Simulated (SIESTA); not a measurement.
Input of a SIESTA 5.4.2 run:

Mg2TeS.fdf

```
SystemName                      Mg2TeS
SystemLabel                     Mg2TeS
NumberOfSpecies                 3
NumberOfAtoms                   4
%block ChemicalSpeciesLabel
  1  52 Te
  2  16 S
  3  12 Mg
%endblock ChemicalSpeciesLabel

LatticeConstant                 1.0 Ang
%block LatticeVectors
     2.1547700298     1.2440570568     7.0815099340
    -2.1547700298     1.2440570568     7.0815099340
     0.0000000000    -2.4881141135     7.0815099340
%endblock LatticeVectors
AtomicCoordinatesFormat         Fractional
%block AtomicCoordinatesAndAtomicSpecies
     0.8769030000     0.8769030000     0.8769030000  1  Te
     0.3738790000     0.3738790000     0.3738790000  2  S
     0.4899450000     0.4899450000     0.4899450000  3  Mg
     0.0092756700     0.0092756700     0.0092756700  3  Mg
%endblock AtomicCoordinatesAndAtomicSpecies

%block kgrid.MonkhorstPack
    7   0   0  0.0
    0   7   0  0.0
    0   0   7  0.0
%endblock kgrid.MonkhorstPack
XC.Functional                   GGA
XC.Authors                      PBEsol
PAO.BasisSize                   DZP
PAO.EnergyShift                 0.003 Ry
Mesh.Cutoff                     800 Ry
OccupationFunction              FD
ElectronicTemperature           0.05 eV
MaxSCFIterations                120
SCF.MustConverge                false
SCF.Mixer.Method                Pulay
SCF.Mixer.Weight                0.25
SCF.Mixer.History               8
SCF.DM.Tolerance                5.0e-05
SCF.H.Tolerance                 1.0e-03 eV
WriteForces                     true
Charge.Mulliken                 end
Charge.Hirshfeld                end
Charge.Voronoi                  end
SaveRho                         true
SaveElectrostaticPotential      true
%block PAO.Basis
  Te 4
  n=5 0 2
    5.613 0.000
  n=5 1 2
    7.253 0.000
  n=4 2 2
    3.260 0.000
  n=5 2 1
    7.253
  Mg 4
  n=2 0 2
    2.604 0.000
  n=3 0 2
    8.229 0.000
  n=2 1 2
    2.943 0.000
  n=3 1 1
    8.229
%endblock PAO.Basis
```

Potentials or basis: PseudoDojo 0.4 standard (PBEsol files), DZP (energy shift 0.003 Ry; two zetas on semicore shells).

Command:

```bash
$ siesta < Mg2TeS.fdf > Mg2TeS.out 2>&1
```

(1) Predict the pressure.

(2) What does it give for the Voronoi charges?

(3) Predict the Hirshfeld charges.

(4) Estimate the band gap on the k mesh.

Answers

(1) -0.3 GPa.

(2) Te -0.32; S -0.42; Mg +0.29, +0.44 e.

(3) Te -0.25; S -0.31; Mg +0.22, +0.33 e.

(4) 1.33 eV, direct.

Caveat: spin-orbit coupling is left out, which moves the levels of the heavy elements; an odd mesh through Γ misses points on the zone boundary, where band edges often lie; the basis of atomic orbitals isn't converged, which shifts pressures, moduli and gaps.

Run time: the PBEsol single point behind this (4 atoms in its input) took 2.4 min on one thread of Arm Neoverse V2. The host was shared with other jobs, which can slow a run.
